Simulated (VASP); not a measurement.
# HfSi2 (Cmcm) in VASP: notebook

The runs below take HfSi2 through band structure, with PBE.

All numbers are computed with VASP 6.6.1; they aren't measurements. Logs are shortened: lines on timing, memory, paths and dates and some standing lists are left out, and cuts for length are marked.

### 1 The structure

It takes space group Cmcm (No. 63, orthorhombic). Conventional cell: a = 3.672 Å, b = 14.570 Å, c = 3.641 Å, α = 90.00°, β = 90.00°, γ = 90.00°. Around Hf (site symmetry m2m) lie 10 Si at 2.67 to 3.02 Å. Si (site symmetry m2m) has 4 Si at 2.59 Å and 4 Hf at 2.78 to 2.79 Å as nearest neighbours. Si (site symmetry m2m) has 2 Si at 2.50 Å and 4 Hf at 2.67 Å as nearest neighbours.

### 2 Band structure, PBE

Contents of INCAR:

```
SYSTEM = HfSi2
  ALGO = Normal
  EDIFF = 1E-6
  ENCUT = 500
  GGA = PE
  ISIF = 2
  ISMEAR = -1
  LASPH = .True.
  LCHARG = .False.
  LMAXMIX = 4
  LREAL = .False.
  LWAVE = .False.
  NBANDS = 21
  NELM = 60
  PREC = Accurate
  SIGMA = 0.05
```

Contents of KPOINTS:

```
k-points
0
Gamma
  8 8 7
  0 0 0
```

Contents of POSCAR:

```
HfSi2
1.0
    1.8360000000     -7.2850000000      0.0000000000
    1.8360000000      7.2850000000      0.0000000000
    0.0000000000      0.0000000000      3.6410000000
Hf Si
2 4
Direct
    0.1060000000      0.8940000000      0.2500000000
    0.8940000000      0.1060000000      0.7500000000
    0.7500000000      0.2500000000      0.2500000000
    0.2500000000      0.7500000000      0.7500000000
    0.4410000000      0.5590000000      0.2500000000
    0.5590000000      0.4410000000      0.7500000000
```

Contents of KPOINTS_OPT:

```
path GXSRAZGYX1A1TY,ZT
15
line-mode
reciprocal
 0.0000000000  0.0000000000  0.0000000000  G
 0.2658791134  0.2658791134  0.0000000000  X

 0.2658791134  0.2658791134  0.0000000000  X
 0.0000000000  0.5000000000  0.0000000000  S

 0.0000000000  0.5000000000  0.0000000000  S
 0.0000000000  0.5000000000  0.5000000000  R

 0.0000000000  0.5000000000  0.5000000000  R
 0.2658791134  0.2658791134  0.5000000000  A

 0.2658791134  0.2658791134  0.5000000000  A
 0.0000000000  0.0000000000  0.5000000000  Z

 0.0000000000  0.0000000000  0.5000000000  Z
 0.0000000000  0.0000000000  0.0000000000  G

 0.0000000000  0.0000000000  0.0000000000  G
-0.5000000000  0.5000000000  0.0000000000  Y

-0.5000000000  0.5000000000  0.0000000000  Y
-0.2658791134  0.7341208866  0.0000000000  X1

-0.2658791134  0.7341208866  0.0000000000  X1
-0.2658791134  0.7341208866  0.5000000000  A1

-0.2658791134  0.7341208866  0.5000000000  A1
-0.5000000000  0.5000000000  0.5000000000  T

-0.5000000000  0.5000000000  0.5000000000  T
-0.5000000000  0.5000000000  0.0000000000  Y

 0.0000000000  0.0000000000  0.5000000000  Z
-0.5000000000  0.5000000000  0.5000000000  T
```

Potentials or basis: VASP PAW PBE potentials, release 64 (Hf, Si).

The run is started by

```
cat potpaw_PBE.64/Hf/POTCAR potpaw_PBE.64/Si/POTCAR > POTCAR
mpirun -np 1 vasp_std > vasp.out
```

OUTCAR:

```text
SYSTEM = HfSi2
   EDIFF = 1E-6
   ENCUT = 500
   GGA = PE
   ISIF = 2
   ISMEAR = -1
   LASPH = .True.
   LREAL = .False.
   NELM = 60
   PREC = Accurate

 ion  position               nearest neighbor table
   1  0.106  0.894  0.250-   6 2.67   6 2.67   6 2.67   6 2.67   4 2.78   4 2.78   3 2.79   3 2.79
                             5 3.02   5 3.02   2 3.59   2 3.59
   2  0.894  0.106  0.750-   5 2.67   5 2.67   5 2.67   5 2.67   3 2.78   3 2.78   4 2.79   4 2.79
                             6 3.02   6 3.02   1 3.59   1 3.59
   3  0.750  0.250  0.250-   4 2.59   4 2.59   4 2.59   4 2.59   2 2.78   2 2.78   1 2.79   1 2.79

   4  0.250  0.750  0.750-   3 2.59   3 2.59   3 2.59   3 2.59   1 2.78   1 2.78   2 2.79   2 2.79

   5  0.441  0.559  0.250-   6 2.50   6 2.50   2 2.67   2 2.67   2 2.67   2 2.67   1 3.02   1 3.02

   6  0.559  0.441  0.750-   5 2.50   5 2.50   1 2.67   1 2.67   1 2.67   1 2.67   2 3.02   2 3.02

  LATTYP: Found a base centered orthorhombic cell.
 ALAT       =     3.6720000000
 B/A-ratio  =     3.9678649237
 C/A-ratio  =     0.9915577342

  Lattice vectors:

 A1 = (   1.8360000000,  -7.2850000000,   0.0000000000)
 A2 = (   1.8360000000,   7.2850000000,   0.0000000000)
 A3 = (   0.0000000000,   0.0000000000,   3.6410000000)

Analysis of symmetry for initial positions (statically):
=====================================================================
 Subroutine PRICEL returns:
 Original cell was already a primitive cell.

 Routine SETGRP: Setting up the symmetry group for a
 base centered orthorhombic supercell.

 Subroutine GETGRP returns: Found  8 space group operations
 (whereof  4 operations were pure point group operations)
 out of a pool of  8 trial point group operations.

The static configuration has the point symmetry C_2h.
 The point group associated with its full space group is D_2h.

Analysis of symmetry for dynamics (positions and initial velocities):
=====================================================================
 Subroutine PRICEL returns:
 Original cell was already a primitive cell.

 Routine SETGRP: Setting up the symmetry group for a
 base centered orthorhombic supercell.

 Subroutine GETGRP returns: Found  8 space group operations
 (whereof  4 operations were pure point group operations)
 out of a pool of  8 trial point group operations.

The dynamic configuration has the point symmetry C_2h.
 The point group associated with its full space group is D_2h.

[... 107 lines left out ...]
   LREAL  =      F    real-space projection
   EDIFFG = 0.1E-04   stopping-criterion for IOM
   NSW    =      0    number of steps for IOM
   IBRION =     -1    ionic relax: 0-MD 1-quasi-New 2-CG
   NFREE  =      0    steps in history (QN), initial steepest desc. (CG)
   ISIF   =      2    stress and relaxation
   ISYM   =      2    0-nonsym 1-usesym 2-fastsym
   POTIM  = 0.5000    time-step for ionic-motion
   TEBEG  =    0.0;   TEEND  =   0.0 temperature during run
   PSTRESS=    0.0 pullay stress
   NELECT =      24.0000    total number of electrons
   NUPDOWN=      -1.0000    fix difference up-down
   EMIN   =  10.00;   EMAX   =-10.00  energy-range for DOS
   EFERMI =   0.00;   METHOD = LEGACY
   ISMEAR =    -1;   SIGMA  =   0.05  broadening in eV -4-tet -1-fermi 0-gaus
   EFERMI_NEDOS =   21; number of points for ismear=-14 and -15
   IALGO  =     38    algorithm
   IMIX   =      4    mixing-type and parameters
     AMIX     =   0.40;   BMIX     =  1.00
     AMIX_MAG =   1.60;   BMIX_MAG =  1.00
  volume/ion in A,a.u.               =      16.23       109.55
  Fermi-wavevector in a.u.,A,eV,Ry     =   1.026347  1.939515 14.332220  1.053388
  Thomas-Fermi vector in A             =   2.160235
   LORBIT       =      0    0 simple, 1 ext, 2 COOP (PROOUT), +10 PAW based schemes
   GGA     = PE    functional components
   LHFCALC =     F    Hartree Fock is set to
   AEXX    =    0.0000 exact exchange contribution
   IVDW    =     0    specifies the selected vdW correction
   LEPSILON=     F    determine dielectric tensor
   LRPA    =     F    only Hartree local field effects (RPA)
 non-spin polarized calculation
  energy-cutoff  :      500.00
  volume of cell :       97.40
 maximum number of plane-waves:      2499
   NGX = 27   NGY = 27   NGZ = 13

 number of electron      23.9999999 magnetization

 Free energy of the ion-electron system (eV)
  ---------------------------------------------------
  ext. energy  EPLUGINS =         0.00000000
  ---------------------------------------------------
  free energy    TOTEN  =       -44.96422861 eV

  energy without entropy =      -44.95054578  energy(sigma->0) =      -44.95738719

 E-fermi :   8.5511     XC(G=0): -11.2823

 val. band max:        8.5501763390   @ k =   0.2500   0.2500   0.0000
 cond. band min:       8.5520616460   @ k =  -0.2500   0.2500   0.4286
 fundamental gap:      0.0018853070
 Fermi energy:         8.5510674261

 k-point     1 :       0.0000    0.0000    0.0000
  band No.  band energies     occupation
      1      -4.1564      2.00000
      2      -2.0865      2.00000
      3      -0.2078      2.00000
      4       4.7912      2.00000
      5       5.3649      2.00000
      6       5.5350      2.00000
[... 565 lines left out ...]
     20      12.4366      0.00000
     21      12.8795      0.00000

 [... further k-points ...]

------------------------ aborting loop because EDIFF is reached ----------------------------------------

  FORCE on cell =-STRESS in cart. coord.  units (eV):
  Direction    XX          YY          ZZ          XY          YZ          ZX
  --------------------------------------------------------------------------------------
  -------------------------------------------------------------------------------------
  Total        1.4349326     -0.2721562      1.1224999      0.0000000      0.0000000      0.0000000
  in kB       23.6041948     -4.4768847     18.4647733      0.0000000      0.0000000      0.0000000
  external PRESSURE =      12.5306945 kB  Pullay stress =       0.0000000 kB

 VOLUME and BASIS-vectors are now :
 -----------------------------------------------------------------------------
  energy-cutoff  :      500.00
  volume of cell :       97.40
      direct lattice vectors                 reciprocal lattice vectors
     1.836000000 -7.285000000  0.000000000     0.272331155 -0.068634180  0.000000000
     1.836000000  7.285000000  0.000000000     0.272331155  0.068634180  0.000000000
     0.000000000  0.000000000  3.641000000     0.000000000  0.000000000  0.274649821

 POSITION                                       TOTAL-FORCE (eV/Angst)
 -----------------------------------------------------------------------------------
      1.83600      5.74058      0.91025         0.000000      0.158167     -0.000000
      1.83600     -5.74058      2.73075         0.000000     -0.158167      0.000000
      1.83600     -3.64250      0.91025         0.000000      0.050917      0.000000
      1.83600      3.64250      2.73075         0.000000     -0.050917      0.000000
      1.83600      0.85963      0.91025         0.000000     -0.685637      0.000000
      1.83600     -0.85963      2.73075         0.000000      0.685637      0.000000
 -----------------------------------------------------------------------------------
    total drift:                               -0.000000     -0.000000     -0.000000

  FREE ENERGIE OF THE ION-ELECTRON SYSTEM (eV)
  ---------------------------------------------------
  free  energy   TOTEN  =       -44.9642286098 eV

  energy  without entropy=      -44.9505457783  energy(sigma->0) =      -44.95738719
```

OSZICAR:

```text
N       E                     dE             d eps       ncg     rms          rms(c)
DAV:   1     0.334889516354E+02    0.33489E+02   -0.93110E+03  3528   0.930E+02
DAV:   2    -0.429347137611E+02   -0.76424E+02   -0.73518E+02  4491   0.142E+02
DAV:   3    -0.462574353594E+02   -0.33227E+01   -0.32573E+01  4955   0.257E+01
[... 30 lines left out ...]
DAV:   9     0.750529331348E+04   -0.19748E-06     3178
       N       E                     dE             ncg
DAV:   1     0.400501246693E+05   -0.62914E+04      504
DAV:   2     0.391457344726E+05   -0.90439E+03      632
DAV:   3     0.390979670569E+05   -0.47767E+02      704
DAV:   4     0.390971907342E+05   -0.77632E+00      696
DAV:   5     0.390971783280E+05   -0.12406E-01      724
DAV:   6     0.390971781024E+05   -0.22553E-03      728
DAV:   7     0.390971780943E+05   -0.80921E-05      701
DAV:   8     0.390971780941E+05   -0.28736E-06      656
```

stdout:

```text
POSCAR found type information on POSCAR HfSi
 POSCAR found :  2 types and       6 ions
 scaLAPACK will be used
 LDA part: xc-table for (Slater+PW92), standard interpolation
 POSCAR, INCAR and KPOINTS ok, starting setup
 FFT: planning ... GRIDC
 FFT: planning ... GRID_SOFT
 FFT: planning ... GRID
 WAVECAR not read
 entering main loop
 Start KPOINTS_OPT (optional k-point list driver)
k-point batch [1-84\180]
k-point batch [85-168\180]
k-point batch [169-180\180]
```

It took 7.1 min on 1 thread of Intel Xeon Platinum 8259CL at 2.50GHz (Skylake/Cascade Lake), shared host; peak memory 0.42 GiB.

What came out:

| Property | Result |
| --- | --- |
| Free energy | -44.9642 eV |
| Pressure | 1.3 GPa |
| Largest force | 0.686 eV/Å |
| Band gap along the path | none (metal or under the smearing width) |

Forces on the atoms (eV/Å):
```
Hf   0.000  0.158  0.000
Hf   0.000 -0.158  0.000
Si   0.000  0.051  0.000
Si   0.000 -0.051  0.000
Si   0.000 -0.686  0.000
Si   0.000  0.686  0.000
```

Stress tensor (GPa, compression positive):
```
 2.36  0.00  0.00
 0.00 -0.45  0.00
 0.00  0.00  1.85
```

Levels at the corners of the path, in eV from the Fermi level:
```tsv
point	band 9	band 10	band 11	band 12	band 13	band 14	band 15	band 16
Γ	-2.55	-2.25	-2.23	0.17	1.10	1.36	1.68	1.82
X	-1.72	-1.56	-0.97	-0.58	-0.16	1.04	1.25	1.79
X	-1.72	-1.56	-0.97	-0.58	-0.16	1.04	1.25	1.79
S	-1.90	-1.68	-0.86	-0.48	-0.40	0.83	1.23	2.26
S	-1.90	-1.68	-0.86	-0.48	-0.40	0.83	1.23	2.26
R	-3.43	-3.43	-2.50	-2.50	1.80	1.80	2.69	2.69
R	-3.43	-3.43	-2.50	-2.50	1.80	1.80	2.69	2.69
A	-3.44	-3.44	-2.49	-2.49	1.45	1.45	3.07	3.07
A	-3.44	-3.44	-2.49	-2.49	1.45	1.45	3.07	3.07
Z	-1.99	-1.99	-0.11	-0.11	0.16	0.16	1.85	1.85
Z	-1.99	-1.99	-0.11	-0.11	0.16	0.16	1.85	1.85
Γ	-2.55	-2.25	-2.23	0.17	1.10	1.36	1.68	1.82
Γ	-2.55	-2.25	-2.23	0.17	1.10	1.36	1.68	1.82
Y	-2.45	-1.93	-1.59	0.48	1.24	1.39	1.54	1.98
Y	-2.45	-1.93	-1.59	0.48	1.24	1.39	1.54	1.98
X1	-1.72	-1.56	-0.97	-0.58	-0.16	1.04	1.25	1.79
X1	-1.72	-1.56	-0.97	-0.58	-0.16	1.04	1.25	1.79
A1	-3.44	-3.44	-2.49	-2.49	1.45	1.45	3.07	3.07
A1	-3.44	-3.44	-2.49	-2.49	1.45	1.45	3.07	3.07
T	-2.32	-2.32	-0.91	-0.91	0.03	0.03	2.58	2.58
T	-2.32	-2.32	-0.91	-0.91	0.03	0.03	2.58	2.58
Y	-2.45	-1.93	-1.59	0.48	1.24	1.39	1.54	1.98
Z	-1.99	-1.99	-0.11	-0.11	0.16	0.16	1.85	1.85
T	-2.32	-2.32	-0.91	-0.91	0.03	0.03	2.58	2.58
```

Caveat: spin-orbit coupling is left out, which moves the levels of the heavy elements.

### 3 Band structure, PBE

Contents of INCAR:

```
SYSTEM = HfSi2
PREC     = Accurate       ! precision mode
ENCUT    = 520            ! plane-wave cutoff, eV
EDIFF    = 1E-7           ! SCF threshold, eV
ISMEAR   = -1             ! smearing method
SIGMA    = 0.05           ! smearing width, eV
LREAL    = .FALSE.        ! projectors in reciprocal space
LASPH    = .TRUE.         ! aspherical terms in the spheres
NELM     = 60             ! most SCF steps
ALGO     = Normal         ! electronic algorithm
ISIF     = 2              ! what is computed and relaxed
LWAVE    = .FALSE.        ! write WAVECAR
LCHARG   = .FALSE.        ! write CHGCAR
LMAXMIX  = 4              ! l up to which the mixer works
GGA      = PE             ! functional
NBANDS   = 27             ! bands
```

Contents of KPOINTS:

```
Automatic mesh
0
G
  8 8 7
  0 0 0
```

POSCAR is that of step 2.

KPOINTS_OPT, as its differences from that of step 2:

```diff
@@ -1,3 +1,3 @@
 path GXSRAZGYX1A1TY,ZT
-15
+20
 line-mode
```

Potentials or basis: VASP PAW PBE potentials, release 64 (Hf_pv, Si).

The run is started by

```
cat potpaw_PBE.64/Hf_pv/POTCAR potpaw_PBE.64/Si/POTCAR > POTCAR
mpirun -np 1 vasp_std > vasp.out
```

Run time: 11 min. Hardware: 1 thread of Intel Xeon Platinum 8259CL at 2.50GHz (Skylake/Cascade Lake), shared host; peak memory 0.48 GiB.

It converged, with:

```
Free energy             : -44.8761 eV
Pressure                : 1.2 GPa
Largest force           : 0.672 eV/Å
Band gap along the path : none (metal or under the smearing width)
```

Forces on the atoms (eV/Å):
```
Hf   0.000  0.152  0.000
Hf   0.000 -0.152  0.000
Si   0.000  0.051  0.000
Si   0.000 -0.051  0.000
Si   0.000 -0.672  0.000
Si   0.000  0.672  0.000
```

Stress tensor (GPa, compression positive):
```
 2.28  0.00  0.00
 0.00 -0.37  0.00
 0.00  0.00  1.76
```

Levels at the corners of the path, in eV from the Fermi level:
```
point  band 15  band 16  band 17  band 18  band 19  band 20  band 21  band 22
    Γ    -2.55    -2.24    -2.22     0.17     1.10     1.36     1.68     1.82
    X    -1.72    -1.56    -0.97    -0.58    -0.16     1.04     1.25     1.79
    X    -1.72    -1.56    -0.97    -0.58    -0.16     1.04     1.25     1.79
    S    -1.90    -1.68    -0.86    -0.48    -0.41     0.83     1.23     2.27
    S    -1.90    -1.68    -0.86    -0.48    -0.41     0.83     1.23     2.27
    R    -3.41    -3.41    -2.49    -2.49     1.80     1.80     2.70     2.70
    R    -3.41    -3.41    -2.49    -2.49     1.80     1.80     2.70     2.70
    A    -3.42    -3.42    -2.49    -2.49     1.45     1.45     3.08     3.08
    A    -3.42    -3.42    -2.49    -2.49     1.45     1.45     3.08     3.08
    Z    -1.99    -1.99    -0.11    -0.11     0.16     0.16     1.85     1.85
    Z    -1.99    -1.99    -0.11    -0.11     0.16     0.16     1.85     1.85
    Γ    -2.55    -2.24    -2.22     0.17     1.10     1.36     1.68     1.82
    Γ    -2.55    -2.24    -2.22     0.17     1.10     1.36     1.68     1.82
    Y    -2.44    -1.92    -1.59     0.48     1.24     1.39     1.54     1.98
    Y    -2.44    -1.92    -1.59     0.48     1.24     1.39     1.54     1.98
   X1    -1.72    -1.56    -0.97    -0.58    -0.16     1.04     1.25     1.79
   X1    -1.72    -1.56    -0.97    -0.58    -0.16     1.04     1.25     1.79
   A1    -3.42    -3.42    -2.49    -2.49     1.45     1.45     3.08     3.08
   A1    -3.42    -3.42    -2.49    -2.49     1.45     1.45     3.08     3.08
    T    -2.32    -2.32    -0.91    -0.91     0.03     0.03     2.58     2.58
    T    -2.32    -2.32    -0.91    -0.91     0.03     0.03     2.58     2.58
    Y    -2.44    -1.92    -1.59     0.48     1.24     1.39     1.54     1.98
    Z    -1.99    -1.99    -0.11    -0.11     0.16     0.16     1.85     1.85
    T    -2.32    -2.32    -0.91    -0.91     0.03     0.03     2.58     2.58
```

Caveat: spin-orbit coupling is left out, which moves the levels of the heavy elements.

### 4 The reference run

An earlier run on the cell as given: functional PBE; potentials or basis VASP PAW PBE potentials, release 64 (Hf_pv, Si); cutoff 520 eV; k mesh 8 × 8 × 7; occupations fermi-dirac, width 0.05 eV; no spin polarisation.

* Pressure: 1.2 GPa
* Largest force: 0.672 eV/Å
* Band gap on the k mesh: none (metal or under the smearing width)

### 5 Overview

```tsv
task	potentials or basis	cutoff (eV)	pressure (GPa)	largest force (eV/Å)
band structure	VASP PAW PBE potentials, release 64 (Hf, Si)	500	1.3	0.69
band structure	VASP PAW PBE potentials, release 64 (Hf_pv, Si)	520	1.2	0.67
single point	VASP PAW PBE potentials, release 64 (Hf_pv, Si)	520	1.2	0.67
```

Alike in all rows: level PBE; no spin polarisation; cell as given; k mesh 8 × 8 × 7; smearing fermi-dirac 0.05 eV.

Caveats: spin-orbit coupling is left out, which moves the levels of the heavy elements (some runs).

Absolute energies hang on the potentials; compare differences alone.
